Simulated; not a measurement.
**Trial structures of Tl2SnCl6**

Tl2SnCl6 was placed in 7 structures, taken from a database of computed structures, borrowed from other compounds or built from prototypes, and relaxed with PBEsol and then r2SCAN+rVV10, symmetry kept. Energies are static, from a final single point; gaps are the least over its mesh and special points. Computed values for non-magnetic cells; some structures come from databases, others from prototypes and may be hypothetical.

```tsv
start	ends in	volume (Å³/atom)	energy, r2SCAN+rVV10 (meV/atom)	gap, r2SCAN+rVV10 (eV)	shaken (PBEsol)
Li2ZrF6 type (No. 162)	P-31m	31.29	117	1.79	not tested
K2CoF6 type (No. 139)	Fm-3m	26.72	0	2.81	not tested
V2ZnO6 type (No. 5)	C2	31.00	323	metal	not tested
K2TiF6 type (No. 164)	P-3m1	26.79	21	2.84	not tested
K2ReF6 type (No. 164)	P-3m1	26.78	21	2.84	not tested
Ba2SrI6 type (No. 189)	P-62m	24.52	320	metal	not tested
database cell Fm-3m (9 atoms)	Fm-3m	26.72	0	2.81	not tested
```
Energies count from the lowest cell; the last column tells what a randomly displaced small cell does when relaxed without symmetry, which tests only the distortions that fit it.

Of the symmetric cells the lowest is the one started from database cell Fm-3m (9 atoms), which ends in Fm-3m (No. 225), 21 meV an atom below the next (K2ReF6 type (No. 164)). Other structures, not tried here, could lie lower.

The start from K2CoF6 type (No. 139) relaxes into the same structure as database cell Fm-3m (9 atoms). The start from K2TiF6 type (No. 164) relaxes into the same structure as K2ReF6 type (No. 164).

The cells in order of energy (the first three):
- database cell Fm-3m (9 atoms): Fm-3m, 26.72 Å³ an atom. Tl has 12 Cl at 3.49 Å; Sn has 6 Cl at 2.44 Å; Cl has 1 Sn at 2.44 Å and 4 Tl at 3.49 Å.
- K2ReF6 type (No. 164): P-3m1, 26.78 Å³ an atom. Tl has 9 Cl at 3.33–3.47 Å; Sn has 6 Cl at 2.44 Å; Cl has 1 Sn at 2.44 Å and 3 Tl at 3.33–3.47 Å.
- Li2ZrF6 type (No. 162): P-31m, 31.29 Å³ an atom. Tl is surrounded by 6 Cl at 3.14 Å; Sn is surrounded by 6 Cl at 2.45 Å; Cl is surrounded by 1 Sn at 2.45 Å and 2 Tl at 3.14 Å.

The lowest symmetric cell:
```
Tl Sn Cl
1.0
     0.00000    4.93593    4.93593
     4.93593    0.00000    4.93593
     4.93593    4.93593    0.00000
Tl Sn Cl
2 1 6
Direct
  0.75000 0.75000 0.75000
  0.25000 0.25000 0.25000
  0.00000 0.00000 0.00000
  0.75304 0.75304 0.24696
  0.75304 0.24696 0.75304
  0.24696 0.75304 0.24696
  0.24696 0.24696 0.75304
  0.24696 0.75304 0.75304
  0.75304 0.24696 0.24696
```

Spin-orbit coupling is left out; in compounds of Pb, Bi, Tl or Hg it can lower a gap by up to about 1 eV, split its edges or invert the bands.

Wall times with 9 atoms in the input: r2SCAN+rVV10 single point (7 runs), 7.2 to 60 s each; PBEsol relaxation (7 runs), 9.2 s to 2.5 min each; r2SCAN+rVV10 relaxation (7 runs), 25 s to 6.5 min each. They ran on 4 threads of various AMD EPYC, Arm Neoverse and Intel Xeon processors. Launch command: `dft run input.yaml --threads 4 --pin off --max-ram 4608MiB --backend cpu --events-out ev --progress --plain --runs-dir out`. This isn't a like-for-like benchmark. The hosts were shared, and the program was a development build.
